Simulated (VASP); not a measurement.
Write the native input for VASP 6.6.1 that does the following.

| Item | Value |
| --- | --- |
| Task | band structure |
| Functional | LDA |
| Potentials or basis | VASP PAW LDA potentials, release 64 (Si, O) |
| Cutoff | 520 eV |
| k mesh | 6 × 6 × 10 |
| Occupations | gaussian, width 0.02 eV |
| Spin | no spin polarisation |
| Ladder | gaps |
| Further INCAR settings | ALGO = Fast; EDIFF = 1e-06 |

The system is SiO2.

```
Si O
1.0
     4.23317    0.00000    0.00000
     0.00000    4.23317    0.00000
     0.00000    0.00000    2.69349
Si O
2 4
Direct
  0.00000 0.00000 0.00000
  0.50000 0.50000 0.50000
  0.80684 0.19316 0.50000
  0.30684 0.30684 0.00000
  0.19316 0.80684 0.50000
  0.69316 0.69316 0.00000
```

The cell comes from a database or a generator and needn't be the stable form of this composition.

These files were run (other wordings do the same):

POSCAR

```
SiO2
1.0
    4.2331690000      0.0000000000      0.0000000000
    0.0000000000      4.2331690000      0.0000000000
    0.0000000000      0.0000000000      2.6934950000
Si O
2 4
Direct
    0.0000000000      0.0000000000      0.0000000000
    0.5000000000      0.5000000000      0.5000000000
    0.8068390000      0.1931610000      0.5000000000
    0.3068390000      0.3068390000      0.0000000000
    0.1931610000      0.8068390000      0.5000000000
    0.6931610000      0.6931610000      0.0000000000
```

INCAR.step1

```
ALGO = Fast
EDIFF = 1E-6
ENCUT = 520
ISIF = 2
ISMEAR = 0
KPAR = 2
LASPH = T
LCHARG = T
LREAL = F
LWAVE = F
NELM = 80
PREC = Accurate
SIGMA = 0.02
```

KPOINTS.step1

```
k-points
0
Gamma
  6 6 10
```

INCAR.step2

```
ALGO = Fast
EDIFF = 1E-6
ENCUT = 520
ICHARG = 11
ISIF = 2
ISMEAR = 0
KPAR = 2
LASPH = T
LCHARG = F
LREAL = F
LWAVE = F
NELM = 80
PREC = Accurate
SIGMA = 0.05
```

KPOINTS.step2

```
path GXMGZRAZ,XR,MA
20
line-mode
reciprocal
 0.0000000000  0.0000000000  0.0000000000  G
 0.0000000000  0.5000000000  0.0000000000  X

 0.0000000000  0.5000000000  0.0000000000  X
 0.5000000000  0.5000000000  0.0000000000  M

 0.5000000000  0.5000000000  0.0000000000  M
 0.0000000000  0.0000000000  0.0000000000  G

 0.0000000000  0.0000000000  0.0000000000  G
 0.0000000000  0.0000000000  0.5000000000  Z

 0.0000000000  0.0000000000  0.5000000000  Z
 0.0000000000  0.5000000000  0.5000000000  R

 0.0000000000  0.5000000000  0.5000000000  R
 0.5000000000  0.5000000000  0.5000000000  A

 0.5000000000  0.5000000000  0.5000000000  A
 0.0000000000  0.0000000000  0.5000000000  Z

 0.0000000000  0.5000000000  0.0000000000  X
 0.0000000000  0.5000000000  0.5000000000  R

 0.5000000000  0.5000000000  0.0000000000  M
 0.5000000000  0.5000000000  0.5000000000  A
```

Potentials or basis: VASP PAW LDA potentials, release 64 (Si, O).

The run is started by

```bash
$ cat potpaw_LDA.64/Si/POTCAR potpaw_LDA.64/O/POTCAR > POTCAR
$ cp INCAR.step1 INCAR
$ cp KPOINTS.step1 KPOINTS
$ mpirun -np 2 vasp_std > vasp.out
$ cp INCAR.step2 INCAR
$ cp KPOINTS.step2 KPOINTS
$ mpirun -np 2 vasp_std > vasp.out
```

Results of the run:

```
Band gap on the k mesh  : 5.01 eV, direct
Band gap along the path : 5.01 eV, direct
```

Caveat: the log is that of the step along the path at fixed density, whose energy, stress, charges and moments have no meaning.

Wall time 22 s on 2 MPI ranks on Intel(R) Xeon(R) 6975P-C (Granite Rapids), on a shared host, peak memory 0.22 GiB a rank.
